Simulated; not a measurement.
The system is LiTaO3.

```
Ta O Li
1.0
     2.57700    1.48783    4.59433
    -2.57700    1.48783    4.59433
     0.00000   -2.97566    4.59433
Ta O Li
2 6 2
Direct
  0.49910 0.49910 0.49910
  0.99910 0.99910 0.99910
  0.13630 0.77357 0.38073
  0.77357 0.38073 0.13630
  0.38073 0.13630 0.77357
  0.88073 0.27357 0.63630
  0.63630 0.88073 0.27357
  0.27357 0.63630 0.88073
  0.21920 0.21920 0.21920
  0.71920 0.71920 0.71920
```

```yaml
Program: an electronic-structure code
Task: relaxation of cell and atoms
Functional: RPBE
Potentials_or_basis: built-in PAW
Cutoff: "420 eV (not typed: the program's choice for these potentials)"
k_mesh: 5 × 5 × 5
Occupations: fermi-dirac, width 0.05 eV
Spin: no spin polarisation
```

At the start: volume 10.57 Å³/atom.

Task: Where does the relaxation end?

Result: It ends after 13 steps and the volume is 11.16 Å³/atom (+5.6 %); space group R3c (No. 161, to 0.05 Å).

The path:
```csv
step,energy change (eV),largest force (eV/Å),volume (Å³)
1,0.0000,0.2699,105.69
2,-0.1107,0.1501,110.26
3,-0.1165,0.0960,110.51
4,-0.1180,0.0499,111.04
5,-0.1183,0.0550,111.16
6,-0.1187,0.0553,111.21
7,-0.1191,0.0137,111.24
8,-0.1195,0.0049,111.17
9,-0.1193,0.0045,111.24
10,-0.1465,0.0050,111.24
11,-0.1453,0.0062,111.71
12,-0.1456,0.0026,111.63
13,-0.1469,0.0027,111.63
```

Final structure:
```
CELL_PARAMETERS angstrom
2.62366 1.51477 4.68159
-2.62366 1.51477 4.68159
0.00000 -3.02954 4.68159
ATOMIC_POSITIONS crystal
Ta 0.49894 0.49894 0.49894
Ta 0.99894 0.99894 0.99894
O 0.14289 0.77247 0.37764
O 0.77247 0.37764 0.14289
O 0.37764 0.14289 0.77247
O 0.87764 0.27247 0.64289
O 0.64289 0.87764 0.27247
O 0.27247 0.64289 0.87764
Li 0.21695 0.21695 0.21695
Li 0.71695 0.71695 0.71695
```

Caveat: the plane-wave basis is chosen anew once the cell has moved, so the energies of steps on either side of that aren't comparable; the pressure holds a Pulay correction of +0.5 GPa for the finite cutoff; the PAW data sets come from PBE, with cores solved anew for the run's functional, which leaves a small shift of forces and pressure.

Cost: the RPBE cell relaxation behind this (10 atoms in its input) took 31 s of wall time on 4 threads of Arm Neoverse V2, with a peak memory of 0.46 GiB. Command: `dft run input.yaml --threads 4 --pin off --max-ram 11264MiB --backend cpu --events-out ev --progress --plain --runs-dir out`. The host was shared, and the program was a development build.
